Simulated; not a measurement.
Space group P4/mbm (No. 127). a = 7.121 Å, b = 7.121 Å, c = 3.695 Å, α = 90.00°, β = 90.00°, γ = 90.00°
```tsv
atom	site	symmetry	x	y	z
Zr	4h	m.2m	0.1741	0.6741	0.5000
Zr	2a	4/m..	0.0000	0.0000	0.0000
Si	4g	m.2m	0.6224	0.1224	0.0000
```

Equation of state of this Zr$_{3}$Si$_{2}$ structure (not necessarily the ground state), with shape and atoms relaxed at each volume where symmetry leaves them free. It has no gap at any of these volumes. These are results of DFT PBE, scalar-relativistic, plane waves, PAW, not measurements.

Cutoff 420 eV; k points 6×6×10 on the computed 10-atom cell (Γ-centred); Gaussian smearing, width 0.10 eV; no spin polarisation.

```json
{"V (Å³/atom)": "16.490", "E − E(largest V) (meV/atom)": "70.74", "P (GPa)": "21.69"}
{"V (Å³/atom)": "17.052", "E − E(largest V) (meV/atom)": "6.80", "P (GPa)": "14.98"}
{"V (Å³/atom)": "17.614", "E − E(largest V) (meV/atom)": "-35.32", "P (GPa)": "9.22"}
{"V (Å³/atom)": "18.176", "E − E(largest V) (meV/atom)": "-58.63", "P (GPa)": "4.26"}
{"V (Å³/atom)": "18.739", "E − E(largest V) (meV/atom)": "-65.79", "P (GPa)": "0.00"}
{"V (Å³/atom)": "19.301", "E − E(largest V) (meV/atom)": "-59.11", "P (GPa)": "-3.66"}
{"V (Å³/atom)": "19.863", "E − E(largest V) (meV/atom)": "-40.55", "P (GPa)": "-6.83"}
{"V (Å³/atom)": "20.612", "E − E(largest V) (meV/atom)": "0.00", "P (GPa)": "-10.39"}
```

Question: Fit a third-order Birch–Murnaghan equation to E(V).

Answer: V0 = 18.73 Å³/atom, B0 = 131 GPa, B0' = 4.0.

Wall time of the runs with 10 atoms in the input, where recorded: PBE fixed-volume relaxation (7 runs), 91 s to 2.1 min each; PBE cell relaxation, 2.2 min. They ran on 2 threads of Arm Neoverse V1. Launch command: `dft run input.yaml --threads 2 --pin off --max-ram 5120MiB --backend cpu --events-out ev --progress --plain --runs-dir out`. This isn't a like-for-like benchmark. The hosts were shared, so the times are rough. The program was a development build.
